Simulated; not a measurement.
The system is GdSi2Rh2.

```xyz
5
Lattice="-2.0271 2.0271 5.0064 2.0271 -2.0271 5.0064 2.0271 2.0271 -5.0064" Properties=species:S:1:pos:R:3 pbc="T T T"
Gd    0.0000    0.0000    0.0000
Rh    2.0271    0.0000    2.5032
Rh    0.0000    2.0271    2.5032
Si    0.0000    0.0000    3.7735
Si    0.0000    0.0000    6.2393
```

The cell is a database's computed one.

* Program: an electronic-structure code
* Task: relaxation of cell and atoms
* Functional: PBEsol
* Potentials or basis: built-in PAW
* Cutoff: 420 eV (not typed: the program's choice for these potentials)
* k mesh: 9 × 9 × 9
* Occupations: fermi-dirac, width 0.05 eV
* Spin: collinear spin, ferromagnetic start
* Starting moments: [7.0, 0.6, 0.6, 0.0, 0.0] μB

At the start: volume 16.46 Å³/atom.

Question: Where does the relaxation end?

Answer: It ends after 5 steps and the volume is 16.13 Å³/atom (-2.0 %); space group I4/mmm (No. 139, to 0.05 Å); moment 7.12 μB per cell.

Step by step:
```
step  energy change (eV)  largest force (eV/Å)  volume (Å³)
   1              0.0000                0.0539        82.29
   2             -0.0146                0.0456        80.15
   3             -0.0173                0.0032        80.69
   4             -0.0173                0.0024        80.66
   5             -0.0167                0.0022        80.66
```

Final structure:
```
Gd Rh Si
1.0
    -2.01164    2.01164    4.98336
     2.01164   -2.01164    4.98336
     2.01164    2.01164   -4.98336
Gd Rh Si
1 2 2
Direct
  0.00000 0.00000 0.00000
  0.25000 0.75000 0.50000
  0.75000 0.25000 0.50000
  0.37741 0.37741 0.00000
  0.62259 0.62259 0.00000
```

Caveat: the plane-wave basis is chosen anew once the cell has moved, so the energies of steps on either side of that aren't comparable; without U or exact exchange the f levels are misplaced, which can close gaps and shift moments and volumes; the PAW data sets come from PBE, with cores solved anew for the run's functional, which leaves a small shift of forces and pressure.

Run time: the PBEsol cell relaxation behind this (5 atoms in its input) took 63 s (wall time) on 2 threads of Intel Xeon Platinum 8259CL (Skylake/Cascade Lake), with a peak memory of 0.73 GiB. Command: `dft run input.yaml --threads 2 --pin off --max-ram 5632MiB --backend cpu --events-out ev --progress --plain --runs-dir out`. The host was shared, so the time is rough. The program was a development build.
